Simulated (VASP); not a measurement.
# NdH2 under changes of volume

One of the cells (13.912 Å³/atom); the others are scaled copies at fixed shape and fractional positions:

```
CELL_PARAMETERS angstrom
0.00000 2.75311 2.75311
2.75311 0.00000 2.75311
2.75311 2.75311 0.00000
ATOMIC_POSITIONS crystal
Nd 0.00000 0.00000 0.00000
H 0.75000 0.75000 0.75000
H 0.25000 0.25000 0.25000
```

```yaml
Program: VASP 6.6.1
Functional: PBE
Potentials_or_basis: VASP PAW PBE potentials, release 64 (Nd, H)
Cutoff: 520 eV
k_mesh: 8 × 8 × 8
Occupations: fermi-dirac, width 0.05 eV
Spin: collinear spin, ferromagnetic start
Starting_moments: "[3.0, 0.0, 0.0] μB"
```

```csv
volume (Å³/atom),energy over the lowest point (meV/atom),pressure (GPa),moment (μB per cell)
12.821,19.81,5.5,3.75
13.093,11.33,4.0,3.77
13.366,5.34,2.6,3.78
13.912,0.00,0.2,3.80
14.185,0.27,-0.8,3.80
14.457,?,?,?
```

Question: What does the run at 14.457 Å³/atom give?

Answer: Energy over the lowest point 2.23 meV/atom; pressure -1.7 GPa; moment 3.81 μB per cell.

Worked out: A Birch-Murnaghan fit of order 3 (a polynomial in V^(-2/3)) to the other rows has its minimum at 14.01 Å³/atom with B0 = V·E''(V) = 55 GPa and B' = 3.8. It gives 2.25 meV/atom at 14.457 Å³/atom, against the run's 2.23, and -dE/dV = -1.6 GPa, against -1.7. A straight line through the other rows of the moment, of slope 0.0362 μB per Å³/atom, extrapolates to 3.82 μB, against the run's 3.81.

Energies are extrapolated to zero smearing.

Caveats: the magnetic or orbital state may not be the lowest; without U or exact exchange the f levels are misplaced, which can close gaps and shift moments and volumes.

Run times: 6 timed runs behind this (PBE equation of state; inputs of 3 atoms) took 40 to 60 s of wall time each (median 50 s), on one MPI rank of AMD EPYC 9R45 (Zen 5). Launch command: `mpirun -np 1 vasp_std > vasp.out`. The hosts were shared with other jobs, which can slow a run.
